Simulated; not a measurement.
A plane-wave DFT run (scalar-relativistic PAW potentials unless the input names others): input and command.

```yaml
crystal:
  lattice:
    - [-3.8454929876, 0.0, 0.0]
    - [0.0, 0.0, -6.3053333116]
    - [0.0, -6.6605892347, 0.0]
  atoms:
    - { symbol: Zn, position: [0.5, 0.9964022369, 0.1666656615] }
    - { symbol: Zn, position: [0.0, 0.9964022369, 0.6666656615] }
    - { symbol: Zn, position: [0.0, 0.4931581829, 0.3333323281] }
    - { symbol: Zn, position: [0.5, 0.4931581829, 0.8333323281] }
    - { symbol: S, position: [0.5, 0.6059461594, 0.1666687166] }
    - { symbol: S, position: [0.0, 0.6059461594, 0.6666687166] }
    - { symbol: S, position: [0.0, 0.1344934208, 0.3333353832] }
    - { symbol: S, position: [0.5, 0.1344934208, 0.8333353832] }
basis:
  ecutwfc: 420
kpoints:
  mp_grid: { grid: [8, 4, 4] }
hamiltonian:
  xc: pbe
scf:
  max_iter: 80
output:
  forces: true
  eigenvalues: true
  stress: true
```

```bash
dft run input.yaml --threads 2 --pin off --max-ram 5120MiB --backend cpu --events-out ev --progress --plain --runs-dir out
```

What will the program do with this input?

The program refuses it, because of no occupation method (scf.occupations: {"method": "gaussian", "width": 0.05} → not typed). With the sound run's settings it is accepted.

Abridged log:
```
Error: YAML parse error: `scf.occupations.method` is required: fixed only where the cell keeps a band gap throughout the run, explicit beside scf.occupations.values (under evaluate: without them), else a smearing such as fermi_dirac (scf.occupations.width is optional; its entry in the input reference gives the default)
```